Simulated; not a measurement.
# Al2HgSe4: reading a single point

```xyz
7
Lattice="0.0000 5.7754 0.0000 5.7754 0.0000 0.0000 2.8877 2.8877 -5.4334" Properties=species:S:1:pos:R:3 pbc="T T T"
Al    2.8877    5.7754   -2.7167
Hg    0.0000    0.0000    0.0000
Se    4.4759    4.4182   -3.9338
Se    1.5305    4.1872   -1.4996
Se    7.0749    7.1326   -3.9338
Se    4.2449    1.5882   -1.4996
Al    2.8877    2.8877    0.0000
```

Single point with PBE, no spin polarisation. Cutoff 420 eV, PAW datasets, 5×5×5 Γ-centred k mesh, fermi-dirac filling (width 0.0158 eV).

**Electronic structure.** The gap is 1.54 eV, direct at the points sampled.
**Forces.** The largest is on Se3 (and as large on other atoms): 0.15 eV/Å, components (0.03, 0.00, 0.15). It makes 120° with the line to a nearest neighbour, Al7 at 2.40 Å.
**Formation energy.** -0.69 eV an atom against the elements' usual phases (free molecules for gases, crystals otherwise, with no correction for O₂ or N₂), so it is bound against them; other compounds may still compete. Relaxing would lower it.
**Band edges.** Within 0.7 eV of the edges, the states project mainly on Se p (89 %) below the gap and on Hg s (35 %) and Se p (33 %) above it.
**Charges.** Bader charges in e: Al +2.11, Hg +0.37, Se -1.15. In the mean Al gives up most and Se takes most.

Origin: a database entry at a rescaled volume. Caveats: no spin-orbit coupling, which can shift this gap by tenths of an eV.

Timing: the run behind this (7 atoms in its input) took 2.2 min of wall time on one thread (processor not recorded). The program was a development build.
